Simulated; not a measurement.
Write the native input for the program that does the following.

```
Task                : band structure
Functional          : PBEsol
Potentials or basis : all-electron LAPW, inner shells corrected to Dirac's equation
Cutoff              : 262 eV (chosen from the basis error)
Basis error allowed : 0.002 eV/atom
k mesh              : 8 × 8 × 5
Occupations         : fermi-dirac, width 0.05 eV
Spin                : no spin polarisation
```

The system is SnPt.

```
CELL_PARAMETERS angstrom
4.10140 0.00000 0.00000
-2.05070 3.55192 0.00000
0.00000 0.00000 5.44050
ATOMIC_POSITIONS crystal
Pt 0.00000 0.00000 0.50000
Pt 0.00000 0.00000 0.00000
Sn 0.66667 0.33333 0.75000
Sn 0.33333 0.66667 0.25000
```

These files were run (other wordings do the same):

input.yaml

```yaml
crystal:
  lattice:
    - [4.1014, 0.0, 0.0]
    - [-2.0507, 3.5519165911, 0.0]
    - [0.0, 0.0, 5.4405]
  atoms:
    - { symbol: Pt, position: [0.0, 0.0, 0.5] }
    - { symbol: Pt, position: [0.0, 0.0, 0.0] }
    - { symbol: Sn, position: [0.6666666667, 0.3333333333, 0.75] }
    - { symbol: Sn, position: [0.3333333333, 0.6666666667, 0.25] }
kpoints:
  mp_grid: { grid: [8, 8, 5] }
  band_path:
    path:
      - [0.0, 0.0, 0.0]
      - [0.5, 0.0, 0.0]
      - [0.3333333333, 0.3333333333, 0.0]
      - [0.0, 0.0, 0.0]
      - [0.0, 0.0, 0.5]
      - [0.5, 0.0, 0.5]
      - [0.3333333333, 0.3333333333, 0.5]
      - [0.0, 0.0, 0.5]
    npoints: 8
scf:
  occupations: { method: fermi_dirac, width: 0.05 }
hamiltonian:
  xc: pbesol
  pseudopotentials:
    kind: all_electron
    lapw: { basis_error: 0.002 }
    dirac_shells: { Pt: ["4p", "4d"], Sn: ["3p", "3d"] }
output:
  forces: true
  stress: true
  eigenvalues: true
```

Potentials or basis: all-electron LAPW, inner shells corrected to Dirac's equation.

Command:

```bash
$ dft run input.yaml --threads 2 --pin off --max-ram 8192MiB --backend cpu --events-out ev --progress --plain --runs-dir out
```

Results of the run:

```json
{
 "Pressure": "1.6 GPa",
 "Band gap along the path": "none (metal or under the smearing width)"
}
```

Caveat: spin-orbit coupling is left out, which moves the levels of the heavy elements.

Wall time 34 s on 2 threads of Arm Neoverse V2, with other jobs on the host, peak memory 0.6 GiB.
